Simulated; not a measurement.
# Ti3Nb (I4/mmm): further runs

One crystal, Ti3Nb, is run at these levels: LDA, PBE, PBEsol, RPBE, revPBE; tasks: relaxation of cell and atoms.

Everything below comes from runs of the program. Logs are shortened: lines on timing, memory, paths and dates and some standing lists are left out, and cuts for length are marked.

### Step 1. The structure

It takes space group I4/mmm (No. 139, tetragonal). The conventional cell has a = 3.955 Å, b = 3.955 Å, c = 8.983 Å, α = 90.00°, β = 90.00°, γ = 90.00°. Around Nb (site symmetry 4/mmm) lie 12 Ti at 2.80 to 2.99 Å. Around Ti (site symmetry 4/mmm) lie 4 Nb at 2.80 Å and 8 Ti at 2.99 Å. Ti (site symmetry -4m2) is surrounded by 8 Ti at 2.80 to 2.99 Å and 4 Nb at 2.99 Å.

The cell comes from a database or a generator and needn't be the stable form of this composition.

### Step 2. Relaxation of cell and atoms, LDA

Input file input.yaml:

```yaml
crystal:
  lattice:
    - [-1.977571, 1.977571, 4.491512]
    - [1.977571, -1.977571, 4.491512]
    - [1.977571, 1.977571, -4.491512]
  atoms:
    - { symbol: Nb, position: [0.0, 0.0, 0.0] }
    - { symbol: Ti, position: [0.5, 0.5, 0.0] }
    - { symbol: Ti, position: [0.25, 0.75, 0.5] }
    - { symbol: Ti, position: [0.75, 0.25, 0.5] }
hamiltonian:
  xc: lda
  pseudopotentials: { kind: paw }
kpoints:
  mp_grid: { grid: [9, 9, 9] }
scf:
  occupations: { method: fermi_dirac, width: 0.05 }
output:
  forces: true
  stress: true
  eigenvalues: true
  write_density: true
  write_potential: true
  elf: true
  volumetric_format: npy
relax:
  f_tol: 0.01
  max_steps: 40
  cell: { stress_tol: 0.05 }
```

Potentials or basis: built-in PAW.

The run is started by

```
> dft run input.yaml --threads 2 --pin off --max-ram 5632MiB --backend cpu --events-out ev --progress --plain --runs-dir out
```

The log of the run:

```text
Warning: RAYON_NUM_THREADS=2 ignored (pool sized by the plan → 2); use --threads N
Engine: dft, x86_64-unknown-linux-gnu
Pseudopotentials: kind: paw
Pseudopotential: Nb, paw, valence charge 13, recommended cutoff 420 eV (normal), Nb.paw
Pseudopotential: Ti, paw, valence charge 12, recommended cutoff 420 eV (normal), Ti.paw
Functional definition: SPW92
  exchange = slater_x
  correlation = pw_c
Crystal: 4 atoms, lattice volume = 70.261 Å³
Basis set: ecut = 420 eV, 1371 PW (Γ)
Bands: 30, of which v1, the nominal top of the filled ones, is band 25 counted from 1 (24 counted from 0)
Symmetry: 16 space group operations
Space group: I4/mmm (ITA 139), of the structure as read, at distance tolerance 4.1e-5 Å
k-points: 75 of 729
Non-local potential: Nb, projectors of the file, l = 0: 3, l = 1: 2, l = 2: 2, l = 3: 1
Non-local potential: Ti, projectors of the file, l = 0: 3, l = 1: 2, l = 2: 3, l = 3: 1
PAW form: soft (Blöchl's): semilocal exchange-correlation on the pseudo side does not see the compensation charge
PAW frozen core: Nb, regenerated for the run's functional, and the local potential with it (the file was generated under x = pbe(κ = 0.804, μ = 0.2195149727645171), c = pbe(β = 0.06672455060314922))
PAW frozen core: Ti, regenerated for the run's functional, and the local potential with it (the file was generated under x = pbe(κ = 0.804, μ = 0.2195149727645171), c = pbe(β = 0.06672455060314922))
PAW one-centre angular grid: Nb, 590 points (default); XC on 64 Gauss nodes
PAW one-centre angular grid: Ti, 590 points (default); XC on 64 Gauss nodes
Initial density: superposition of atomic densities (neutral atoms: chi_scale 0, normalization atom), corrected by the library's trained network
Initial wavefunctions: pseudopotential atomic-orbital guess
Functional: x = slater, c = lda
SCF iter   1: F=—  HF=-11793.068026 eV  |F-HF|=—  |Δ(HF+E_count)|=         —  Δρ=7.85e-3  dr2=3.82e-2  ethr=1.77e-3  ⟨swp⟩=4.2  Hψ=8737  notcnv=0
preconditioner: auto → Kerker (q_TF=auto, 2.569 Å⁻¹)  [metal: Δε(μ)=0.001 eV  Ē_g=2.599 eV  σ=0.050 eV  W_gap=0.00  n_scr=14 (ndim 8)  ℏωp=18.3 eV  f_vac=0.000  D(μ)=6.93/eV (n_scr^D=94)]
SCF iter   2: F=—  HF=-11793.063285 eV  |F-HF|=—  |Δ(HF+E_count)|=   4.74e-3  Δρ=3.99e-3  dr2=9.34e-3  ethr=7.80e-5  ⟨swp⟩=2.0  Hψ=3119  notcnv=0
SCF iter   3: F=—  HF=-11793.062329 eV  |F-HF|=—  |Δ(HF+E_count)|=   9.56e-4  Δρ=6.16e-4  dr2=1.60e-4  ethr=1.91e-5  ⟨swp⟩=1.8  Hψ=2489  notcnv=0
SCF iter   4: F=—  HF=-11793.062326 eV  |F-HF|=—  |Δ(HF+E_count)|=   3.51e-6  Δρ=1.92e-4  dr2=3.24e-5  ethr=3.26e-7  ⟨swp⟩=2.2  Hψ=3107  notcnv=0
SCF iter   5: F=—  HF=-11793.062321 eV  |F-HF|=—  |Δ(HF+E_count)|=   5.04e-6  Δρ=3.18e-5  dr2=7.35e-7  ethr=6.60e-8  ⟨swp⟩=2.0  Hψ=2772  notcnv=0
SCF iter   6: F=-11793.062321 eV  HF=-11793.062321 eV  |F-HF|=4.35e-8  |Δ(HF+E_count)|=   8.77e-8  Δρ=9.17e-6  dr2=6.65e-8  ethr=2.04e-10  ⟨swp⟩=8.6  Hψ=13956  notcnv=0
SCF 1 converged in 6 iterations: F = -11793.062321 eV  dr2 = 6.65e-8
relax step   1: F+E_penalty+E_count = -11793.06232055 eV  Δ(F+E_penalty+E_count) = +0.000e0 eV  max|allowed force component| = 1.518e-18 eV/Å  Δτ_max = 0.0000 Å  P = -9.199 GPa  Ω = 70.261 Å³  (6 SCF iters, dr2 threshold 1.00e-7 eV, accepted)
Crystal: 4 atoms, lattice volume = 61.811 Å³
Basis set: ecut = 420 eV, 1203 PW (Γ)
Initial density: handed on by an earlier stage of this run
Initial wavefunctions: those handed on with the density
iter 1 solved again at ethr=2.30e-4 eV; its pass at ethr=3.10e-3 eV (dr2=1.13e-1 eV) is discarded
SCF iter   1: F=—  HF=-11793.145233 eV  |F-HF|=—  |Δ(HF+E_count)|=         —  Δρ=8.57e-3  dr2=1.13e-1  ethr=2.30e-4  ⟨swp⟩=1.0  Hψ=12934  notcnv=0
preconditioner: auto → Kerker (q_TF=auto, 2.625 Å⁻¹)  [metal: Δε(μ)=0.011 eV  Ē_g=2.900 eV  σ=0.050 eV  W_gap=0.05  n_scr=14 (ndim 8)  ℏωp=19.5 eV  f_vac=0.000  D(μ)=6.50/eV (n_scr^D=92)]
SCF iter   2: F=—  HF=-11793.136486 eV  |F-HF|=—  |Δ(HF+E_count)|=   8.75e-3  Δρ=3.95e-3  dr2=2.20e-2  ethr=2.30e-4  ⟨swp⟩=2.1  Hψ=2710  notcnv=0
SCF iter   3: F=—  HF=-11793.134667 eV  |F-HF|=—  |Δ(HF+E_count)|=   1.82e-3  Δρ=7.37e-4  dr2=2.69e-4  ethr=4.49e-5  ⟨swp⟩=2.0  Hψ=2919  notcnv=0
SCF iter   4: F=—  HF=-11793.134638 eV  |F-HF|=—  |Δ(HF+E_count)|=   2.92e-5  Δρ=1.22e-4  dr2=6.63e-6  ethr=5.49e-7  ⟨swp⟩=2.1  Hψ=3037  notcnv=0
SCF iter   5: F=—  HF=-11793.134638 eV  |F-HF|=—  |Δ(HF+E_count)|=   4.16e-7  Δρ=3.57e-5  dr2=7.41e-7  ethr=1.35e-8  ⟨swp⟩=2.4  Hψ=3691  notcnv=0
SCF iter   6: F=-11793.134638 eV  HF=-11793.134638 eV  |F-HF|=2.31e-8  |Δ(HF+E_count)|=   8.59e-8  Δρ=6.48e-6  dr2=3.50e-8  ethr=8.16e-10  ⟨swp⟩=9.1  Hψ=14434  notcnv=0
SCF 2 converged in 6 iterations: F = -11793.134638 eV  dr2 = 3.50e-8
relax step   2: F+E_penalty+E_count = -11793.13463756 eV  Δ(F+E_penalty+E_count) = -7.232e-2 eV  max|allowed force component| = 1.409e-18 eV/Å  Δτ_max = 0.0000 Å  P = +8.025 GPa  Ω = 61.811 Å³  energy of the carried Pulay correction = +1.653e-3 eV  (6 SCF iters, dr2 threshold 4.00e-7 eV, accepted)
Crystal: 4 atoms, lattice volume = 65.488 Å³
Basis set: ecut = 420 eV, 1299 PW (Γ)
iter 1 solved again at ethr=7.40e-5 eV; its pass at ethr=3.10e-3 eV (dr2=3.62e-2 eV) is discarded
SCF iter   1: F=—  HF=-11793.220995 eV  |F-HF|=—  |Δ(HF+E_count)|=         —  Δρ=4.58e-3  dr2=3.62e-2  ethr=7.40e-5  ⟨swp⟩=1.0  Hψ=13615  notcnv=0
preconditioner: auto → Kerker (q_TF=auto, 2.600 Å⁻¹)  [metal: Δε(μ)=0.014 eV  Ē_g=2.769 eV  σ=0.050 eV  W_gap=0.07  n_scr=14 (ndim 8)  ℏωp=18.9 eV  f_vac=0.000  D(μ)=6.52/eV (n_scr^D=92)]
SCF iter   2: F=—  HF=-11793.218442 eV  |F-HF|=—  |Δ(HF+E_count)|=   2.55e-3  Δρ=1.97e-3  dr2=6.31e-3  ethr=7.39e-5  ⟨swp⟩=1.2  Hψ=2278  notcnv=0
SCF iter   3: F=—  HF=-11793.217959 eV  |F-HF|=—  |Δ(HF+E_count)|=   4.83e-4  Δρ=3.99e-4  dr2=9.81e-5  ethr=1.29e-5  ⟨swp⟩=2.0  Hψ=2709  notcnv=0
[... 29 lines left out ...]
SCF iter   6: F=-11793.221039 eV  HF=-11793.221039 eV  |F-HF|=1.14e-9  |Δ(HF+E_count)|=   1.28e-9  Δρ=1.31e-6  dr2=1.41e-9  ethr=2.53e-11  ⟨swp⟩=4.8  Hψ=11522  notcnv=0
SCF 5 converged in 6 iterations: F = -11793.221039 eV  dr2 = 1.41e-9
relax step   5: F+E_penalty+E_count = -11793.22103931 eV  Δ(F+E_penalty+E_count) = -1.391e-3 eV  max|allowed force component| = 2.602e-18 eV/Å  Δτ_max = 0.0000 Å  P = -0.020 GPa  Ω = 65.095 Å³  energy of the carried Pulay correction = +9.863e-4 eV  (6 SCF iters, dr2 threshold 3.69e-7 eV, accepted)
Crystal: 4 atoms, lattice volume = 65.073 Å³
iter 1 solved again at ethr=3.11e-7 eV; its pass at ethr=3.10e-3 eV (dr2=1.52e-4 eV) is discarded
SCF iter   1: F=—  HF=-11793.221133 eV  |F-HF|=—  |Δ(HF+E_count)|=         —  Δρ=3.75e-4  dr2=1.58e-4  ethr=3.11e-7  ⟨swp⟩=2.0  Hψ=12090  notcnv=0
preconditioner: auto → Kerker (q_TF=auto, 2.602 Å⁻¹)  [metal: Δε(μ)=0.012 eV  Ē_g=2.790 eV  σ=0.050 eV  W_gap=0.06  n_scr=14 (ndim 8)  ℏωp=19.0 eV  f_vac=0.000  D(μ)=6.77/eV (n_scr^D=102)]
SCF iter   2: F=—  HF=-11793.221123 eV  |F-HF|=—  |Δ(HF+E_count)|=   1.07e-5  Δρ=1.59e-4  dr2=2.56e-5  ethr=3.11e-7  ⟨swp⟩=1.1  Hψ=2258  notcnv=0
SCF iter   3: F=—  HF=-11793.221119 eV  |F-HF|=—  |Δ(HF+E_count)|=   3.95e-6  Δρ=3.52e-5  dr2=1.02e-6  ethr=5.23e-8  ⟨swp⟩=1.1  Hψ=2260  notcnv=0
SCF iter   4: F=—  HF=-11793.221121 eV  |F-HF|=—  |Δ(HF+E_count)|=   1.86e-6  Δρ=8.54e-6  dr2=4.29e-8  ethr=2.07e-9  ⟨swp⟩=2.0  Hψ=2725  notcnv=0
iter 5 did not close the SCF: its close was put off for the readings that it lacked (scf_convergence_deferred on its scf_iter line)
SCF iter   5: F=-11793.221121 eV  HF=-11793.221121 eV  |F-HF|=4.99e-9  |Δ(HF+E_count)|=   5.61e-9  Δρ=2.69e-6  dr2=6.34e-9  ethr=8.76e-11  ⟨swp⟩=2.2  Hψ=3184  notcnv=0
SCF iter   6: F=-11793.221121 eV  HF=-11793.221121 eV  |F-HF|=8.37e-11  |Δ(HF+E_count)|=  6.33e-10  Δρ=4.41e-7  dr2=1.18e-10  ethr=1.29e-11  ⟨swp⟩=4.9  Hψ=11074  notcnv=0
SCF 6 converged in 6 iterations: F = -11793.221121 eV  dr2 = 1.18e-10
relax step   6: F+E_penalty+E_count = -11793.22112051 eV  Δ(F+E_penalty+E_count) = -8.120e-5 eV  max|allowed force component| = 2.168e-18 eV/Å  Δτ_max = 0.0000 Å  P = +0.002 GPa  Ω = 65.073 Å³  energy of the carried Pulay correction = +9.907e-4 eV  (6 SCF iters, dr2 threshold 2.37e-8 eV, accepted)
Initial wavefunctions: pseudopotential atomic-orbital guess (no wavefunctions were taken with the density)
iter 1 solved again at ethr=1.30e-8 eV; its pass at ethr=3.10e-3 eV (dr2=6.37e-6 eV) is discarded
SCF iter   1: F=—  HF=-11793.220511 eV  |F-HF|=—  |Δ(HF+E_count)|=         —  Δρ=4.81e-5  dr2=1.43e-7  ethr=1.30e-8  ⟨swp⟩=3.2  Hψ=15016  notcnv=0
preconditioner: auto → Kerker (q_TF=auto, 2.602 Å⁻¹)  [metal: Δε(μ)=0.010 eV  Ē_g=2.791 eV  σ=0.050 eV  W_gap=0.05  n_scr=14 (ndim 8)  ℏωp=19.0 eV  f_vac=0.000  D(μ)=6.78/eV (n_scr^D=102)]
SCF iter   2: F=—  HF=-11793.220510 eV  |F-HF|=—  |Δ(HF+E_count)|=   3.48e-7  Δρ=2.87e-5  dr2=1.56e-7  ethr=2.91e-10  ⟨swp⟩=2.0  Hψ=4114  notcnv=0
SCF iter   3: F=—  HF=-11793.220510 eV  |F-HF|=—  |Δ(HF+E_count)|=   9.16e-8  Δρ=2.95e-6  dr2=4.96e-9  ethr=2.91e-10  ⟨swp⟩=2.1  Hψ=2762  notcnv=0
SCF iter   4: F=—  HF=-11793.220510 eV  |F-HF|=—  |Δ(HF+E_count)|=   1.44e-9  Δρ=5.82e-7  dr2=3.63e-10  ethr=1.01e-11  ⟨swp⟩=2.0  Hψ=2834  notcnv=0
iter 5 did not close the SCF: its close was put off for the readings that it lacked (scf_convergence_deferred on its scf_iter line)
SCF iter   5: F=-11793.220510 eV  HF=-11793.220510 eV  |F-HF|=7.28e-12  |Δ(HF+E_count)|=  1.89e-10  Δρ=1.10e-7  dr2=1.38e-11  ethr=1.00e-12  ⟨swp⟩=2.0  Hψ=2844  notcnv=0
SCF iter   6: F=-11793.220510 eV  HF=-11793.220510 eV  |F-HF|=0.00e0  |Δ(HF+E_count)|=  1.82e-12  Δρ=2.58e-8  dr2=6.41e-13  ethr=1.00e-12  ⟨swp⟩=3.3  Hψ=8308  notcnv=0
SCF 7 converged in 6 iterations: F = -11793.220510 eV  dr2 = 6.41e-13
relax step   7: F+E_penalty+E_count = -11793.22051042 eV  Δ(F+E_penalty+E_count) = +6.101e-4 eV  max|allowed force component| = 1.301e-18 eV/Å  Δτ_max = 0.0000 Å  P = -0.016 GPa  Ω = 65.073 Å³  stress off target by 1.97e-2 GPa  SCF on the basis re-selected at this cell (its energy is not comparable with the rows above)  (6 SCF iters)
basis re-selected at this cell: Δ(F+E_penalty+E_count) = +6.101e-4 eV, ΔP = -0.018 GPa vs the last step (what re-selecting the basis moved, of the pressure what is left beyond the Pulay correction that the steps carried, after the strain that the cell walked since its last selection, with what the two solves' SCF thresholds leave and, on support functions, any second-order correction that the steps lacked; it is no measure of the basis error at this ecutwfc). This SCF's stress stands 1.97e-2 GPa from its target on what of the cell is left free (relax.cell.stress_tol is 5.00e-2 GPa) and its largest allowed force component is 1.30e-18 eV/Å (relax.f_tol is 1.00e-2 eV/Å): within both
SCF converged after 6 iterations
Free energy (F): -11793.220510 eV
Harris-Foulkes:  -11793.220510 eV  (|F-HF|=0.00e0)
Internal energy: -11793.165557 eV  (E = F + TS)
E sigma→0 (E₀):  -11793.193034 eV
Entropy (-TS):   -0.054953 eV (-13.738 meV/atom)
Fermi energy:    15.411524 eV
--- Per-component energies (eV) ---
  E_band       = -480.388070
  E_kinetic    = 1220.813999
  E_local      = -2988.324858  (includes V_loc(G=0)·N_el)
  E_nonlocal   = 162.468048
  E_hartree    = 1166.847156
  E_xc         = -466.738048
  E_vxc        = -580.608953  (∫ρ·V_xc dr)
  E_paw        = -5963.620968  (= ΣΔE_a)
  E_vpaw       = -628.430939  (= ΣTr[D̂ρ^β])
  E_aug_tail   = 0.000303  (compensation charges beyond the density's cutoff)
  E_ewald      = -4926.014735
  E_core_change = 1.403545  (= ΣΔE_core)
  E_smearing   = -0.054953  (= −TS)
  E_closure    = 0.000000  (closes the sum)
  Σ components = -11793.220510   (vs F -11793.220510, Δ=0.00e0)
--- Forces (eV/Å), atoms counted from 1 ---
  atom   1  Nb    -0.00000000     0.00000000     0.00000000
  atom   2  Ti     0.00000000     0.00000000    -0.00000000
  atom   3  Ti     0.00000000     0.00000000     0.00000000
  atom   4  Ti    -0.00000000     0.00000000     0.00000000
  max |Σ_I F_I| component: 1.73e-18 eV/Å
--- Stress (GPa, compression-positive) ---
       -0.019721       0.000000       0.000000
        0.000000      -0.019721      -0.000000
        0.000000       0.000000      -0.009780
  P = ⅓ Tr σ = -0.0164 GPa (-0.164 kbar)
--- Band table (eV; the first three rows and the last of 75) ---
  k-point 0: bands = ["-40.5046", "-40.2934", "-40.2756", "-38.5398", "-17.2964", "-17.2964", "-17.2763", "-17.0054", "-17.0054", "-16.8904", "-16.6971", "-16.6971", "-16.6711", "-14.6579", "-14.6579", "-14.6500", "9.3028", "12.1879", "12.6091", "13.2344", "13.4043", "14.7383", "14.7383", "15.2522", "15.2522", "15.3489", "16.8200", "16.8200", "17.1913", "17.3701"]
  k-point 1: bands = ["-40.4916", "-40.3044", "-40.2749", "-38.5422", "-17.3234", "-17.2428", "-17.2216", "-17.0551", "-16.9791", "-16.8597", "-16.7759", "-16.6894", "-16.6764", "-14.7090", "-14.6551", "-14.6533", "9.6302", "12.4542", "12.8939", "13.4497", "13.6209", "14.3189", "14.8390", "14.9638", "15.4526", "15.5385", "16.4781", "16.6930", "16.9222", "17.2993"]
  k-point 2: bands = ["-40.4580", "-40.3320", "-40.2746", "-38.5467", "-17.3770", "-17.1669", "-17.1427", "-17.0295", "-17.0220", "-16.9071", "-16.8187", "-16.6950", "-16.6710", "-14.7794", "-14.6620", "-14.6479", "10.5242", "13.0613", "13.4936", "13.7103", "13.8870", "14.1917", "14.2376", "15.2546", "15.8143", "15.8716", "15.9039", "16.0017", "17.1218", "17.2233"]
  k-point 74: bands = ["-40.4779", "-40.2996", "-40.2930", "-38.5446", "-17.3402", "-17.3393", "-17.0622", "-16.9325", "-16.9289", "-16.8926", "-16.8652", "-16.7184", "-16.7049", "-14.7110", "-14.6688", "-14.6649", "11.4099", "11.6050", "11.9987", "12.5499", "13.1798", "13.1987", "13.9773", "14.5493", "15.5403", "15.7495", "17.9022", "18.0487", "18.1727", "18.2635"]
--- Relaxed structure (6 steps of the walk, 6 accepted, 1 SCFs on fresh bases) ---
  F+E_penalty+E_count = -11793.22051042 eV   max|allowed force component| = 1.301e-18 eV/Å   (the final SCF, on the basis selected at the relaxed cell)
  cell:  # Å, volume = 65.0730 Å³
    - [-1.9167031164138086, 1.9167031164138086, 4.4282399541867115]
    - [1.9167031164138086, -1.9167031164138086, 4.4282399541867115]
    - [1.9167031164138086, 1.9167031164138086, -4.4282399541867115]
  atoms:
    - { symbol: Nb, position: [-3.0425502134642007e-34, -1.132724394330789e-33, -8.259490609209908e-34] }
    - { symbol: Ti, position: [0.5, 0.5, -4.394288870870898e-34] }
    - { symbol: Ti, position: [0.25000000000000006, 0.75, 0.5] }
    - { symbol: Ti, position: [0.75, 0.25000000000000006, 0.5] }
```

Wall time 34 s (2 threads of Intel Xeon Platinum 8259CL at 2.50GHz (Skylake/Cascade Lake), shared host); peak memory 0.52 GiB.

What came out:

```
Free energy                            : -11793.2205 eV
Relaxed volume                         : 16.27 Å³/atom
Relaxed cell                           : a = 5.192 Å, b = 5.192 Å, c = 5.192 Å, α = 136.67°, β = 136.67°, γ = 62.94°
Space group after relaxing (to 0.05 Å) : I4/mmm (No. 139)
Energy gained by relaxing              : 39.5 meV/atom
Ionic steps                            : 7
Pressure after relaxing                : 0.0 GPa
Band gap on the k mesh                 : none (metal or under the smearing width)
```

Step by step:
```csv
step,energy change (eV),largest force (eV/Å),volume (Å³)
1,0.0000,0.0000,70.26
2,-0.0723,0.0000,61.81
3,-0.1556,0.0000,65.49
4,-0.1573,0.0000,65.19
5,-0.1587,0.0000,65.09
6,-0.1588,0.0000,65.07
7,-0.1582,0.0000,65.07
```

Final structure:
```
CELL_PARAMETERS angstrom
-1.91670 1.91670 4.42824
1.91670 -1.91670 4.42824
1.91670 1.91670 -4.42824
ATOMIC_POSITIONS crystal
Nb 0.00000 0.00000 0.00000
Ti 0.50000 0.50000 0.00000
Ti 0.25000 0.75000 0.50000
Ti 0.75000 0.25000 0.50000
```

Levels at points of the mesh, in eV from the Fermi level:
```
           k point  band 22  band 23  band 24  band 25  band 26  band 27
(0.00, 0.00, 0.00)    -0.67    -0.67    -0.16    -0.16    -0.06     1.41
```

Caveat: the plane-wave basis is chosen anew once the cell has moved, so the energies of steps on either side of that aren't comparable; the PAW data sets come from PBE, with cores solved anew for the run's functional, which leaves a small shift of forces and pressure.

### Step 3. Relaxation of cell and atoms, PBE

Changes to input.yaml since step 2:

```diff
@@ -11,3 +11,3 @@
 hamiltonian:
-  xc: lda
+  xc: pbe
   pseudopotentials: { kind: paw }
@@ -21,6 +21,2 @@
   eigenvalues: true
-  write_density: true
-  write_potential: true
-  elf: true
-  volumetric_format: npy
 relax:
```

Potentials or basis: built-in PAW.

The run is started by

```
> dft run input.yaml --threads 2 --pin off --max-ram 5632MiB --backend cpu --events-out ev --progress --plain --runs-dir out
```

Wall time 28 s (2 threads of Intel Xeon Platinum 8259CL at 2.50GHz (Skylake/Cascade Lake), shared host); peak memory 0.53 GiB.

The run converged. Its results:

| Quantity | Value |
| --- | --- |
| Free energy | -12050.9779 eV |
| Relaxed volume | 17.54 Å³/atom |
| Relaxed cell | a = 5.265 Å, b = 5.265 Å, c = 5.265 Å, α = 135.72°, β = 135.72°, γ = 64.42° |
| Space group after relaxing (to 0.05 Å) | I4/mmm (No. 139) |
| Energy gained by relaxing | 0.3 meV/atom |
| Ionic steps | 6 |
| Pressure after relaxing | 0.0 GPa |
| Band gap on the k mesh | none (metal or under the smearing width) |

Step by step:
```csv
step,energy change (eV),largest force (eV/Å),volume (Å³)
1,0.0000,0.0000,70.26
2,-0.0003,0.0000,69.76
3,-0.0009,0.0000,70.05
4,-0.0010,0.0000,70.13
5,-0.0011,0.0000,70.16
6,-0.0011,0.0000,70.16
```

Final structure:
```
Nb Ti
1.0
    -1.98431    1.98431    4.45460
     1.98431   -1.98431    4.45460
     1.98431    1.98431   -4.45460
Nb Ti
1 3
Direct
  0.00000 0.00000 0.00000
  0.50000 0.50000 0.00000
  0.25000 0.75000 0.50000
  0.75000 0.25000 0.50000
```

Levels at points of the mesh, in eV from the Fermi level:
| k point | band 22 | band 23 | band 24 | band 25 | band 26 | band 27 | band 28 | band 29 |
| --- | --- | --- | --- | --- | --- | --- | --- | --- |
| (0.00, 0.00, 0.00) | -0.70 | -0.70 | -0.19 | -0.19 | 0.11 | 1.18 | 1.18 | 1.82 |

Caveat: the plane-wave basis is chosen anew once the cell has moved, so the energies of steps on either side of that aren't comparable.

(Part 1 of 2 ends here.)
